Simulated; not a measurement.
Crystal: Sn2Ir.

```
Ir Sn
1.0
     0.00000    3.16900    3.16900
     3.16900    0.00000    3.16900
     3.16900    3.16900    0.00000
Ir Sn
1 2
Direct
  0.00000 0.00000 0.00000
  0.75000 0.75000 0.75000
  0.25000 0.25000 0.25000
```

Base run:

- Program: an electronic-structure code
- Functional: r2SCAN
- Potentials or basis: built-in PAW
- Cutoff: 500 eV
- Density cutoff: 2000 eV
- k mesh: 7 × 7 × 7
- Occupations: fermi-dirac, width 0.05 eV
- Spin: no spin polarisation

Its results: band gap on the k mesh none (metal or under the smearing width); pressure 1.6 GPa.

Task: The run is repeated on the same cell with these changes: k mesh from 7 × 7 × 7 to 4 × 4 × 4. What comes out?

Result: Band gap on the k mesh none (metal or under the smearing width); pressure 0.5 GPa.

Caveats: some runs use coarse meshes; the PAW data sets come from PBE, with cores solved anew for the run's functional, which leaves a small shift of forces and pressure.

Not every run made on this cell is shown here.

Run times: of two timed runs behind this (r2SCAN band structure; inputs of 3 atoms), the shorter needed 8.5 s of wall time and the longer 14 s, on 2 threads of Arm Neoverse V1 or Arm Neoverse V2. The hosts were shared, and the program was a development build.
